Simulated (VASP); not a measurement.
This VASP 6.6.1 run on SnTe3 needs a look.

The input INCAR:

```
SYSTEM = SnTe3
PREC     = Accurate       ! precision mode
ENCUT    = 520            ! plane-wave cutoff, eV
EDIFF    = 1E-6           ! SCF threshold, eV
ISMEAR   = 0              ! smearing method
SIGMA    = 0.05           ! smearing width, eV
LREAL    = .False.        ! projectors in reciprocal space
LASPH    = .True.         ! aspherical terms in the spheres
NELM     = 85             ! most SCF steps
ALGO     = Fast           ! electronic algorithm
ISIF     = 2              ! what is computed and relaxed
LWAVE    = .False.        ! write WAVECAR
LCHARG   = .False.        ! write CHGCAR
MAGMOM   = 0 0 0 0 0 0 0 0 0 0 0 0 ! initial moments
LORBIT   = 11             ! projections on sites
LSORBIT  = .True.         ! spin-orbit coupling
GGA_COMPAT= .False.      
GGA      = CA             ! functional
IBRION   = 3              ! ionic algorithm
NSW      = 30             ! ionic steps
EDIFFG   = -0.01          ! ionic threshold
POTIM    = 3.0            ! step
```

File KPOINTS:

```
regular mesh
0
Gamma
  5 5 5
  0 0 0
```

The input POSCAR:

```
SnTe3
1.0
    0.0000000000      3.8612190000      3.8612190000
    3.8612190000      0.0000000000      3.8612190000
    3.8612190000      3.8612190000      0.0000000000
Te Sn
3 1
Selective dynamics
Direct
    0.5042120000      0.4979230000      0.4995970000  F F F
    0.7491850000      0.7509260000      0.7478120000  T T T
    0.2500600000      0.2489950000      0.2497170000  T T T
   -0.0032140000     -0.0018530000      0.0020220000  T T T
```

Potentials or basis: VASP PAW LDA potentials, release 64 (Te, Sn_d).

The run is started by

```sh
$ cat potpaw_LDA.64/Te/POTCAR potpaw_LDA.64/Sn_d/POTCAR > POTCAR
$ mpirun -np 1 vasp_ncl > vasp.out
```

OUTCAR:

```text
SYSTEM = SnTe3
   PREC = Accurate
   ENCUT = 520
   EDIFF = 1E-6
   ISMEAR = 0
   LREAL = .False.
   LASPH = .True.
   NELM = 85
   ISIF = 2
   LORBIT = 11
   LSORBIT = .True.
   GGA = CA
   IBRION = 3
   NSW = 30
   EDIFFG = -0.01
   POTIM = 3.0

 ion  position               nearest neighbor table
   1  0.504  0.498  0.500-   3 3.33   2 3.33   2 3.33   3 3.34   3 3.35   2 3.35   3 3.36   2 3.37

[... 334 lines left out ...]
     0.0000000     0.0000000     0.0000000     0.0000000     0.0000000     0.0000000     0.0000000
     0.0000000     0.0000000     0.0000000     0.0000000     0.0000000     0.0000000     0.0000000
     0.0000000     0.0000000     0.0000000     0.0000000     0.0000000     0.0000000     0.0000000
     0.0000000     0.0000000     0.0000000     0.0000000     0.0000000     0.0000000     0.0000000

 total charge

# of ion       s       p       d       tot
------------------------------------------
    1        1.448   1.644   0.046   3.138
    2        1.429   1.907   0.041   3.377
    3        1.429   1.907   0.041   3.377
    4        1.349   0.680   9.971  12.001
--------------------------------------------------
tot          5.654   6.138  10.100  21.893

 magnetization (x)

# of ion       s       p       d       tot
------------------------------------------
    1        0.000   0.000  -0.000   0.000
    2        0.000  -0.000  -0.000  -0.000
    3        0.000   0.000   0.000   0.000
    4       -0.001   0.000  -0.000  -0.001
--------------------------------------------------
tot         -0.001   0.000  -0.000  -0.001

 magnetization (y)

# of ion       s       p       d       tot
------------------------------------------
    1        0.000   0.000   0.000   0.000
    2        0.000   0.000  -0.000   0.000
    3        0.000  -0.000   0.000  -0.000
    4        0.000   0.000  -0.000   0.000
--------------------------------------------------
tot          0.000   0.000  -0.000   0.000

 magnetization (z)

# of ion       s       p       d       tot
------------------------------------------
    1       -0.000   0.000  -0.000   0.000
    2       -0.000   0.000   0.000   0.000
    3        0.000  -0.000   0.000  -0.000
    4       -0.000  -0.000  -0.000  -0.000
--------------------------------------------------
tot         -0.000   0.000   0.000  -0.000
```

On the terminal:

```text
POSCAR found type information on POSCAR TeSn
[... 28 lines left out ...]

 soft stop encountered!  aborting job ...
 deleting file STOPCAR
```

Q: Diagnose the run.

A: The run was cut off at its time limit. The input holds a flaw that was put in on purpose: ionic step far too long (POTIM = 3; IBRION = 3).

Run time: the LDA relaxation with spin-orbit coupling behind this (4 atoms in its input) was stopped at its time limit after 5.5 min of wall time on one MPI rank of Intel Xeon Platinum 8488C (Sapphire Rapids). The host was shared with other jobs, which can slow a run.
